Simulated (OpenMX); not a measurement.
# SnSe (Fm-3m) in OpenMX: notebook

The runs below take SnSe through single point, with LDA-PW92.

All numbers are computed with OpenMX 3.8.5; they aren't measurements. Logs are shortened: lines on timing, memory, paths and dates and some standing lists are left out, and cuts for length are marked.

### Step 1. The undisturbed crystal

The structure is cubic, space group Fm-3m (No. 225). The conventional cell has a = 6.020 Å, b = 6.020 Å, c = 6.020 Å, α = 90.00°, β = 90.00°, γ = 90.00°. Around Sn (site symmetry m-3m) lie 6 Se at 3.01 Å. Se (site symmetry m-3m) has 6 Sn at 3.01 Å as nearest neighbours.

Measurements of this composition are mostly on another form, of space group No. 62.

### Step 2. Single point, LDA-PW92, collinear spin, ferromagnetic start (atom 1 moved by [0.0, -0.0354, -0.0354] A)

File SnSe.dat:

```
System.CurrrentDirectory             ./
System.Name                          SnSe
DATA.PATH                            ./DFT_DATA13
level.of.stdout                      1
level.of.fileout                     1
Species.Number                       2
<Definition.of.Atomic.Species
  Sn  Sn7.0-s3p2d1           Sn_CA13
  Se  Se7.0-s3p2d1           Se_CA13
Definition.of.Atomic.Species>

Atoms.Number                         2
Atoms.SpeciesAndCoordinates.Unit     FRAC
<Atoms.SpeciesAndCoordinates
    1  Sn   -0.0119068834    0.0000000000    0.0000000000   7.250  6.750
    2  Se    0.5000000000    0.5000000000    0.5000000000   3.000  3.000
Atoms.SpeciesAndCoordinates>

Atoms.UnitVectors.Unit               Ang
<Atoms.UnitVectors
     0.0000000000    2.9693193375    2.9693193375
     2.9693193375    0.0000000000    2.9693193375
     2.9693193375    2.9693193375    0.0000000000
Atoms.UnitVectors>

scf.XcType                           LSDA-PW
scf.SpinPolarization                 on
scf.ElectronicTemperature            580.226
scf.energycutoff                     700.0
scf.maxIter                          100
scf.EigenvalueSolver                 band
scf.Kgrid                            5 5 5
scf.Mixing.Type                      rmm-diisk
scf.Init.Mixing.Weight               0.05
scf.Min.Mixing.Weight                0.001
scf.Max.Mixing.Weight                0.3
scf.Mixing.History                   25
scf.Mixing.StartPulay                8
scf.criterion                        1.0e-8
MD.Type                              nomd
scf.fixed.grid                       0.000000000000 0.000000000000 0.000000000000
```

Potentials or basis: OpenMX 2013 LDA set, Sn7.0-s3p2d1, Se7.0-s3p2d1, grid cutoff 700 Ry.

On the command line:

```sh
$ openmx SnSe.dat -nt 1 > SnSe.std
```

SnSe.out:

```text
Required cutoff energy (Ryd) for 3D-grids = 700.0000
      Used cutoff energy (Ryd) for 3D-grids = 685.5467, 685.5467, 685.5467
  Num. of grids of a-, b-, and c-axes = 54, 54, 54

  Num.Grid1.    54
  Num.Grid2.    54
  Num.Grid3.    54

  Cell_Volume =    353.343594568384 (Bohr^3)
  GridVol     =      0.002243964300 (Bohr^3)
  Cell vectors (bohr) of the grid cell (gtv)
    gtv_a =  0.000000000000,  0.103911109638,  0.103911109638
    gtv_b =  0.103911109638,  0.000000000000,  0.103911109638
    gtv_c =  0.103911109638,  0.103911109638,  0.000000000000
    |gtv_a| =  0.146952500532
    |gtv_b| =  0.146952500532
    |gtv_c| =  0.146952500532

***********************************************************

***********************************************************
                  SCF history at MD= 1
***********************************************************

   SCF=   1  NormRD=  1.000000000000  Uele= -12.987461204193
   SCF=   2  NormRD=  1.857199845111  Uele= -13.007316446759
   SCF=   3  NormRD=  1.829232013268  Uele= -13.010756099179
   SCF=   4  NormRD=  1.137363645763  Uele= -13.102543718676
   SCF=   5  NormRD=  0.785646833320  Uele= -13.143354439710
   SCF=   6  NormRD=  0.561085160037  Uele= -13.161841379438
   SCF=   7  NormRD=  0.403956786109  Uele= -13.170907580718
   SCF=   8  NormRD=  0.203766579092  Uele= -13.175731991131
   SCF=   9  NormRD=  0.025663509429  Uele= -13.182827306254
   SCF=  10  NormRD=  0.014494429916  Uele= -13.182590932612
   SCF=  11  NormRD=  0.003630559477  Uele= -13.181779804122
   SCF=  12  NormRD=  0.001300825280  Uele= -13.182211476817
   SCF=  13  NormRD=  0.000263011125  Uele= -13.182192042745
   SCF=  14  NormRD=  0.000108641597  Uele= -13.182171197843
   SCF=  15  NormRD=  0.000055814193  Uele= -13.182171947386
   SCF=  16  NormRD=  0.000030799879  Uele= -13.182172018760
   SCF=  17  NormRD=  0.000017809386  Uele= -13.182171998588
   SCF=  18  NormRD=  0.000001845346  Uele= -13.182172013529
   SCF=  19  NormRD=  0.000000025490  Uele= -13.182172014370

***********************************************************
        Total energy (Hartree) at MD = 1
***********************************************************

  Uele.        -13.182172014370

  Ukin.         54.066582248262
  UH0.        -827.165074257120
  UH1.           0.006574097203
  Una.         -42.387389943245
  Unl.         -10.011782746553
  Uxc0.         -7.618116751113
  Uxc1.         -7.618116751401
  Ucore.       759.626804292296
  Uhub.          0.000000000000
  Ucs.           0.000000000000
  Uzs.           0.000000000000
  Uzo.           0.000000000000
  Uef.           0.000000000000
  UvdW           0.000000000000
  Utot.        -81.100519811671

  Note:
[... 19 lines left out ...]
  (see also PRB 72, 045121(2005) for the energy contributions)

  Chemical potential (Hartree)      -0.145882220114

***********************************************************
           Eigenvalues (Hartree) of SCF KS-eq.
***********************************************************

   Chemical Potential (Hatree) =  -0.14588222011355
   Number of States            =  20.00000000000004
   Eigenvalues
              Up-spin           Down-spin

   kloop=0
   k1=  -0.40000 k2=  -0.40000 k3=  -0.40000

    1   -0.94686785315084  -0.94686785298312
    2   -0.94686489727367  -0.94686489710599
    3   -0.94605958336261  -0.94605958319189
    4   -0.94565680465936  -0.94565680449115
    5   -0.94565079277514  -0.94565079260691
    6   -0.64694929112722  -0.64694929061728
[... 8 lines left out ...]
   15    0.23229915948770   0.23229916044340
   16    0.23242303906802   0.23242304002340
   [... 12 higher levels ...]

   kloop=1
   k1=  -0.40000 k2=  -0.40000 k3=  -0.20000

    1   -0.94728770742717  -0.94728770725861
    2   -0.94660722557201  -0.94660722540513
    3   -0.94623488721366  -0.94623488704263
    4   -0.94576574212869  -0.94576574195982
    5   -0.94566462477483  -0.94566462460657
    6   -0.64662516914364  -0.64662516863021
[... 8 lines left out ...]
   15    0.20121797263141   0.20121797347889
   16    0.26177879723013   0.26177879816661
   [... 12 higher levels ...]

   [... 60 further k-points ...]

   kloop=62
   k1=   0.00000 k2=  -0.00000 k3=   0.00000

    1   -0.94668627855818  -0.94668627839108
    2   -0.94667905831154  -0.94667905814450
    3   -0.94626798715630  -0.94626798698560
    4   -0.94626306921762  -0.94626306904686
    5   -0.94626089113095  -0.94626089096024
    6   -0.68095992515295  -0.68095992454783
[... 8 lines left out ...]
   15    0.11627097552009   0.11627097654614
   16    0.11636033626427   0.11636033729091
   [... 12 higher levels ...]

***********************************************************
                   Mulliken populations
***********************************************************

  Total spin moment (muB)   0.000000000

                    Up spin      Down spin     Sum           Diff
      1   Sn      6.705449733  6.705449729  13.410899463   0.000000004
      2   Se      3.294550267  3.294550271   6.589100537  -0.000000004

 Sum of MulP: up   =    10.00000 down          =    10.00000
              total=    20.00000 ideal(neutral)=    20.00000

  Decomposed Mulliken populations

    1   Sn          Up spin      Down spin     Sum           Diff
            multiple
  s           0    0.861508982  0.861508982   1.723017964   0.000000000
   sum over m      0.861508982  0.861508982   1.723017964   0.000000000
  s           1    0.038725148  0.038725148   0.077450296   0.000000000
   sum over m      0.038725148  0.038725148   0.077450296   0.000000000
  s           2    0.000472933  0.000472932   0.000945865   0.000000000
   sum over m      0.000472933  0.000472932   0.000945865   0.000000000
   sum over m+mul  0.900707063  0.900707062   1.801414125   0.000000000
  px          0    0.277481984  0.277481983   0.554963968   0.000000001
  py          0    0.277430176  0.277430175   0.554860351   0.000000001
  pz          0    0.277429858  0.277429857   0.554859715   0.000000001
   sum over m      0.832342018  0.832342015   1.664684034   0.000000003
  px          1   -0.007984432 -0.007984432  -0.015968863   0.000000000
  py          1   -0.007923241 -0.007923241  -0.015846483   0.000000000
  pz          1   -0.007923235 -0.007923235  -0.015846470   0.000000000
   sum over m     -0.023830908 -0.023830908  -0.047661816   0.000000000
   sum over m+mul  0.808511111  0.808511107   1.617022218   0.000000004
  d3z^2-r^2   0    0.998793754  0.998793754   1.997587507  -0.000000000
  dx^2-y^2    0    0.998796290  0.998796290   1.997592581  -0.000000000
  dxy         0    0.999547965  0.999547965   1.999095930  -0.000000000
  dxz         0    0.999547965  0.999547965   1.999095930  -0.000000000
  dyz         0    0.999545586  0.999545586   1.999091172  -0.000000000
   sum over m      4.996231560  4.996231560   9.992463120  -0.000000000
   sum over m+mul  4.996231560  4.996231560   9.992463120  -0.000000000

    2   Se          Up spin      Down spin     Sum           Diff
            multiple
  s           0    0.972788615  0.972788615   1.945577229  -0.000000000
   sum over m      0.972788615  0.972788615   1.945577229  -0.000000000
  s           1    0.032179379  0.032179379   0.064358758   0.000000000
   sum over m      0.032179379  0.032179379   0.064358758   0.000000000
  s           2    0.003505599  0.003505599   0.007011198   0.000000000
   sum over m      0.003505599  0.003505599   0.007011198   0.000000000
   sum over m+mul  1.008473593  1.008473593   2.016947185  -0.000000000
  px          0    0.715122528  0.715122529   1.430245058  -0.000000001
  py          0    0.714873522  0.714873524   1.429747046  -0.000000001
  pz          0    0.714873640  0.714873641   1.429747281  -0.000000001
   sum over m      2.144869690  2.144869694   4.289739384  -0.000000004
  px          1    0.011831306  0.011831306   0.023662612  -0.000000000
  py          1    0.011824415  0.011824415   0.023648831  -0.000000000
  pz          1    0.011824420  0.011824420   0.023648840  -0.000000000
   sum over m      0.035480141  0.035480141   0.070960283  -0.000000000
   sum over m+mul  2.180349831  2.180349835   4.360699667  -0.000000004
  d3z^2-r^2   0    0.034738545  0.034738545   0.069477090   0.000000000
  dx^2-y^2    0    0.034729403  0.034729403   0.069458806   0.000000000
  dxy         0    0.012085431  0.012085431   0.024170863   0.000000000
  dxz         0    0.012085408  0.012085408   0.024170817   0.000000000
  dyz         0    0.012088055  0.012088055   0.024176109   0.000000000
   sum over m      0.105726843  0.105726842   0.211453685   0.000000000
   sum over m+mul  0.105726843  0.105726842   0.211453685   0.000000000

***********************************************************
       xyz-coordinates (Ang) and forces (Hartree/Bohr)
***********************************************************

<coordinates.forces
  2
    1    Sn     0.00000   2.93396   2.93396  -0.000000003609 -0.000123570353 -0.000123555154
    2    Se     2.96932   2.96932   2.96932   0.000000003611  0.000027876071  0.000027877846
coordinates.forces>

***********************************************************
       Fractional coordinates of the final structure
***********************************************************

     1     Sn     0.98809311660000  -0.00000000000000   0.00000000000000
     2     Se     0.50000000000000   0.50000000000000   0.50000000000000
```

Wall time 68 s (1 thread of Arm Neoverse V2, shared host); peak memory 1.1 GiB.

Results:

```
Free energy            : -2206.8578 eV
Largest force          : 0.009 eV/Å
Band gap on the k mesh : 0.65 eV, direct
Net moment             : 0.00 μB per cell
Mulliken charges       : Sn +0.59; Se -0.59 e
```

Forces in eV/Å, atoms in the order of the input:
```
Sn   0.000 -0.006 -0.006
Se   0.000  0.001  0.001
```

Caveat: Mulliken charges move with the basis; spin-orbit coupling is left out, which moves the levels of the heavy elements; an odd mesh through Γ misses points on the zone boundary, where band edges often lie; the basis of atomic orbitals isn't converged, which shifts pressures, moduli and gaps.

### Step 3. Single point, LDA-PW92, collinear spin, ferromagnetic start (atom 2 moved by [0.0, 0.0354, 0.0354] A)

SnSe.dat, as its differences from that of step 2:

```diff
@@ -14,4 +14,4 @@
 <Atoms.SpeciesAndCoordinates
-    1  Sn   -0.0119068834    0.0000000000    0.0000000000   7.250  6.750
-    2  Se    0.5000000000    0.5000000000    0.5000000000   3.000  3.000
+    1  Sn    0.0000000000    0.0000000000    0.0000000000   7.250  6.750
+    2  Se    0.5119068834    0.5000000000    0.5000000000   3.000  3.000
 Atoms.SpeciesAndCoordinates>
```

Potentials or basis: OpenMX 2013 LDA set, Sn7.0-s3p2d1, Se7.0-s3p2d1, grid cutoff 700 Ry.

On the command line:

```sh
$ openmx SnSe.dat -nt 1 > SnSe.std
```

SnSe.out:

```text
Required cutoff energy (Ryd) for 3D-grids = 700.0000
      Used cutoff energy (Ryd) for 3D-grids = 685.5467, 685.5467, 685.5467
  Num. of grids of a-, b-, and c-axes = 54, 54, 54

  Num.Grid1.    54
  Num.Grid2.    54
  Num.Grid3.    54

  Cell_Volume =    353.343594568384 (Bohr^3)
  GridVol     =      0.002243964300 (Bohr^3)
  Cell vectors (bohr) of the grid cell (gtv)
    gtv_a =  0.000000000000,  0.103911109638,  0.103911109638
    gtv_b =  0.103911109638,  0.000000000000,  0.103911109638
    gtv_c =  0.103911109638,  0.103911109638,  0.000000000000
    |gtv_a| =  0.146952500532
    |gtv_b| =  0.146952500532
    |gtv_c| =  0.146952500532

[... 194 lines left out ...]
   sum over m      0.003505909  0.003505909   0.007011817   0.000000000
   sum over m+mul  1.008476975  1.008476975   2.016953950  -0.000000000
  px          0    0.715122712  0.715122713   1.430245424  -0.000000001
  py          0    0.714873950  0.714873952   1.429747902  -0.000000001
  pz          0    0.714874068  0.714874069   1.429748137  -0.000000001
   sum over m      2.144870729  2.144870734   4.289741463  -0.000000004
  px          1    0.011835873  0.011835873   0.023671746  -0.000000000
  py          1    0.011829566  0.011829566   0.023659133  -0.000000000
  pz          1    0.011829571  0.011829571   0.023659142  -0.000000000
   sum over m      0.035495010  0.035495010   0.070990020  -0.000000000
   sum over m+mul  2.180365739  2.180365744   4.360731483  -0.000000004
  d3z^2-r^2   0    0.034738272  0.034738272   0.069476545   0.000000000
  dx^2-y^2    0    0.034729186  0.034729186   0.069458372   0.000000000
  dxy         0    0.012085422  0.012085422   0.024170845   0.000000000
  dxz         0    0.012085400  0.012085399   0.024170799   0.000000000
  dyz         0    0.012088106  0.012088106   0.024176211   0.000000000
   sum over m      0.105726386  0.105726386   0.211452772   0.000000000
   sum over m+mul  0.105726386  0.105726386   0.211452772   0.000000000

***********************************************************
       xyz-coordinates (Ang) and forces (Hartree/Bohr)
***********************************************************

<coordinates.forces
  2
    1    Sn     0.00000   0.00000   0.00000  -0.000000003610 -0.000026662080 -0.000026663878
    2    Se     2.96932   3.00467   3.00467   0.000000003611  0.000029003146  0.000029004953
coordinates.forces>

***********************************************************
       Fractional coordinates of the final structure
***********************************************************

     1     Sn     0.00000000000000   0.00000000000000   0.00000000000000
     2     Se     0.51190688340000   0.50000000000000   0.50000000000000
```

It took 69 s on 1 thread of Arm Neoverse V2, shared host; peak memory 1.1 GiB.

What came out:

```yaml
Free_energy: -2206.8578 eV
Band_gap_on_the_k_mesh: 0.65 eV, direct
Net_moment: 0.00 μB per cell
Mulliken_charges: Sn +0.59; Se -0.59 e
```

Forces in eV/Å, atoms in the order of the input:
```
Sn   0.000 -0.001 -0.001
Se   0.000  0.001  0.001
```

Caveat: Mulliken charges move with the basis; spin-orbit coupling is left out, which moves the levels of the heavy elements; an odd mesh through Γ misses points on the zone boundary, where band edges often lie; the basis of atomic orbitals isn't converged, which shifts pressures, moduli and gaps.
